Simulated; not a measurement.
This log comes from an electronic-structure code, run on ZnS (P6_3mc) from a database structure. It starts from the PBE minimum.

The cell given to it:
```
Zn S
1.0
     3.84727    0.00000    0.00000
    -1.92363    3.33183    0.00000
     0.00000    0.00000   25.15699
Zn S
8 8
Direct
  0.33333 0.66667 0.75003
  0.33333 0.66667 0.12494
  0.00000 0.00000 0.00004
  0.66667 0.33333 0.87515
  0.66667 0.33333 0.25003
  0.33333 0.66667 0.37515
  0.00000 0.00000 0.50004
  0.66667 0.33333 0.62494
  0.00000 0.00000 0.59372
  0.66667 0.33333 0.96881
  0.33333 0.66667 0.21863
  0.66667 0.33333 0.34389
  0.33333 0.66667 0.84389
  0.33333 0.66667 0.46881
  0.66667 0.33333 0.71863
  0.00000 0.00000 0.09372
```

What the program printed (shortened):
```
Pseudopotential: Zn, paw, valence charge 12, recommended cutoff 500 eV (meta_gga)
Pseudopotential: S, paw, valence charge 6, recommended cutoff 500 eV (meta_gga)
Functional definition: r2SCAN
Crystal: 16 atoms, lattice volume = 322.473 Å³
Basis set: ecut = 500 eV, 8053 PW (Γ)
Bands: 88, of which v1, the nominal top of the filled ones, is band 72 counted from 1 (71 counted from 0)
Symmetry: 12 space group operations
Space group: P63mc (ITA 186)
k-points: 38 of 288
preconditioner: auto → Resta (q_TF=auto, 2.385 Å⁻¹)  ε∞=5.8  [insulator: Δε(μ)=2.567 eV  σ=0.020 eV  ℏωp=24.8 eV]
SCF 1 converged in 9 iterations: F = -33867.529280 eV  dr2 = 7.93e-9
relax step 1: F+E_penalty+E_count = -33867.52928036 eV  max|allowed force component| = 2.927e-3 eV/Å  Δτ_max = 0.0000 Å  P = -2.173 GPa  Ω = 322.473 Å³
SCF 2 converged in 7 iterations: F = -33867.587712 eV  dr2 = 8.81e-7
relax step 2: F+E_penalty+E_count = -33867.58771234 eV  max|allowed force component| = 2.294e-3 eV/Å  Δτ_max = 0.0003 Å  P = -0.788 GPa  Ω = 316.347 Å³
SCF 3 converged in 6 iterations: F = -33867.596459 eV  dr2 = 1.13e-6
relax step 3: F+E_penalty+E_count = -33867.59645907 eV  max|allowed force component| = 1.218e-3 eV/Å  Δτ_max = 0.0005 Å  P = +0.041 GPa  Ω = 312.962 Å³
SCF 4 converged in 7 iterations: F = -33867.594499 eV  dr2 = 2.58e-11
relax step 4: F+E_penalty+E_count = -33867.59449855 eV  max|allowed force component| = 1.222e-3 eV/Å  Δτ_max = 0.0000 Å  P = +0.035 GPa  Ω = 312.962 Å³  (SCF on a basis re-selected at this cell)
SCF converged after 7 iterations
Free energy (F): -33867.594499 eV
Fermi energy:    6.998950 eV
--- Per-component energies (eV) ---
  E_band       = -8.570909
  E_kinetic    = 1900.607939
  E_local      = -16334.438316
  E_nonlocal   = 5172.807923
  E_hartree    = 6853.858500
  E_xc         = -1726.451903
  E_vxc        = -1186.024209
  E_paw        = -19679.215182
  E_vpaw       = -3327.920040
  E_vtau       = 58.679460
  E_ewald      = -10052.423843
  E_core_change = -2.339084
--- Forces (eV/Å), atoms counted from 1 ---
  atom   1  Zn      0.00000      0.00000      0.00064
  atom   2  Zn      0.00000      0.00000      0.00067
  atom   3  Zn      0.00000      0.00000      0.00053
  atom   4  Zn      0.00000      0.00000      0.00121
  atom   5  Zn      0.00000      0.00000      0.00064
  atom   6  Zn      0.00000      0.00000      0.00121
  atom   7  Zn      0.00000      0.00000      0.00053
  atom   8  Zn      0.00000      0.00000      0.00067
  atom   9  S       0.00000      0.00000    -0.00057
  atom  10  S       0.00000      0.00000    -0.00117
  atom  11  S       0.00000      0.00000    -0.00011
  atom  12  S       0.00000      0.00000    -0.00123
  atom  13  S       0.00000      0.00000    -0.00123
  atom  14  S       0.00000      0.00000    -0.00117
  atom  15  S       0.00000      0.00000    -0.00011
  atom  16  S       0.00000      0.00000    -0.00057
--- Stress (GPa, compression-positive) ---
        0.036629       0.000000       0.000000
        0.000000       0.036629       0.000000
        0.000000       0.000000       0.031027
  P = ⅓ Tr σ = 0.0348 GPa (0.348 kbar)
--- Relaxed structure (3 steps of the walk, 3 accepted, 1 SCFs on fresh bases) ---
  F+E_penalty+E_count = -33867.59449855 eV   max|allowed force component| = 1.222e-3 eV/Å
  cell:  # Å, volume = 312.9621 Å³
    - [3.808853, 0.000000, 0.000000]
    - [-1.904427, 3.298564, 0.000000]
    - [0.000000, 0.000000, 24.909939]
  atoms:
    - { symbol: Zn, position: [0.333333, 0.666667, 0.750042] }
    - { symbol: Zn, position: [0.333333, 0.666667, 0.124943] }
    - { symbol: Zn, position: [0.000000, 0.000000, 0.000042] }
    - { symbol: Zn, position: [0.666667, 0.333333, 0.875159] }
    - { symbol: Zn, position: [0.666667, 0.333333, 0.250042] }
    - { symbol: Zn, position: [0.333333, 0.666667, 0.375159] }
    - { symbol: Zn, position: [0.000000, 0.000000, 0.500042] }
    - { symbol: Zn, position: [0.666667, 0.333333, 0.624943] }
    - { symbol: S, position: [0.000000, 0.000000, 0.593716] }
    - { symbol: S, position: [0.666667, 0.333333, 0.968810] }
    - { symbol: S, position: [0.333333, 0.666667, 0.218609] }
    - { symbol: S, position: [0.666667, 0.333333, 0.343877] }
    - { symbol: S, position: [0.333333, 0.666667, 0.843877] }
    - { symbol: S, position: [0.333333, 0.666667, 0.468810] }
    - { symbol: S, position: [0.666667, 0.333333, 0.718609] }
    - { symbol: S, position: [0.000000, 0.000000, 0.093716] }
```

Task: Which of these blocks stood in the input: relax, gw, phonons, dielectric, magnetization (spin_orbit)?

Result: relax. The relax steps with a changing cell volume need the relax block with cell.

Task: Which k mesh was typed?

Result: 12×12×2, Γ-centred. The answer isn't unique; the calculation gave this one.

Task: How were the bands filled?

Result: With smearing of width σ = 0.02 eV (Fermi-Dirac in this run).

Wall time 42 s on 1 × NVIDIA H100 80GB HBM3 with 2 threads of AMD EPYC 7R13 Processor (Zen 3), on a shared host, load about 0.9 per core; peak host memory 1.3 GiB.

The values are computed, spin-unpolarised, and not measurements.
